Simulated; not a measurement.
# Polymorphs of Sr2FeO4

All numbers below come from DFT PBE, scalar-relativistic, plane waves, PAW. Settings: cutoff 420 eV, Γ-centred meshes spaced at most about 0.3 Å⁻¹, and about 0.25 Å⁻¹ or finer for metals (2π included), Gaussian smearing. Spin is collinear.

The zero of energy is the elements' standard structures at the same level (O₂ as a molecule); no fitted shifts are applied.

Temperature and zero-point effects are left out. Larger cells and other orderings weren't all tried, so the list isn't exhaustive. In such compounds of Fe a zero gap at this level may well be an artefact, since no Hubbard U is applied. Another magnetic order may lie lower.

Invented guesses and database cells were relaxed alike, and ends that match in structure, energy and magnetic state were merged. ΔE counts from the first row. Coordination counts O atoms around Fe and Sr (those within 1.25 times the shortest such distance or 1.15 times the sum of covalent radii; a plus sign parts nearer from farther groups; the shortest distance is added where it is long for a bond). The ends were matched against large subsets of the Crystallography Open Database and the Materials Project, so a missing match doesn't prove that a structure is unreported.

```tsv
#	reached from	type and space group	atoms	Å³/atom	coordination	ΔE (meV/atom)	gap on mesh (eV)	moments	in databases
1	a Materials Project cell	K2NiF4, I4/mmm (No. 139)	7	13.2	Sr 9, Fe 6	0	0.00	parallel, 2.6 μB	Materials Project
2	random cell	P-62m (No. 189)	7	21.9	Sr 3, Fe 2	1356	0.00	parallel, 3.0 μB, with smaller opposite ones on O	no match
3	random cell	P6/mmm (No. 191)	7	14.9	Sr 8, Fe 2	1617	0.00	parallel, 2.7 μB	no match
4	random cell	P-6m2 (No. 187)	7	24.3	Sr 1, Fe 8+6 from 4.3 Å	2342	0.00	parallel, 3.1 μB	no match
```

The lowest: Space group I4/mmm (No. 139), tetragonal, a = 3.868 Å, c = 12.392 Å. Sr has 9 O at 2.52–2.74 Å and 4 Fe at 3.25 Å; around Fe lie 6 O at 1.92–1.93 Å and 8 Sr at 3.25 Å; around O on a site of symmetry 4mm lie 1 Fe at 1.92 Å, 1 Sr at 2.52 Å, 4 O at 2.73 Å and 4 Sr at 2.74 Å; O on a site of symmetry mmm is surrounded by 2 Fe at 1.93 Å and 4 Sr at 2.61 Å. Its energy over the elements is −2.25 eV/atom. It lies below the elements, which doesn't yet make it stable against other compounds or structures. Materials Project cells can be hypothetical, and an observed structure of this formula, if there is one, may be missing.

```xyz
7
Lattice="-1.9340 1.9340 6.1959 1.9340 -1.9340 6.1959 1.9340 1.9340 -6.1959" Properties=species:S:1:pos:R:3 pbc="T T T"
Sr    0.0000    0.0000    7.9498
Sr    0.0000    0.0000    4.4421
Fe    0.0000    0.0000    0.0000
O     0.0000    0.0000   10.4673
O     0.0000    0.0000    1.9246
O     0.0000    1.9340    0.0000
O     1.9340    0.0000    0.0000
```

The second: Space group P-62m (No. 189), hexagonal, a = 7.049 Å, c = 3.570 Å. Around Sr lie 3 O at 2.28 Å; Fe has 2 O at 1.78 Å; around O on a site of symmetry -62m lie 2 Fe at 1.78 Å and 3 O at 2.49 Å; around O on a site of symmetry m2m lie 2 Sr at 2.28 Å and 1 O at 2.49 Å. Counting O atoms around Fe and Sr, the first has Sr 9, Fe 6 and the second has Sr 3, Fe 2. Cells relaxed within their symmetry can be saddle points. Some structure types and database cells were kept out of the candidates from the start, so a known form may be missing.
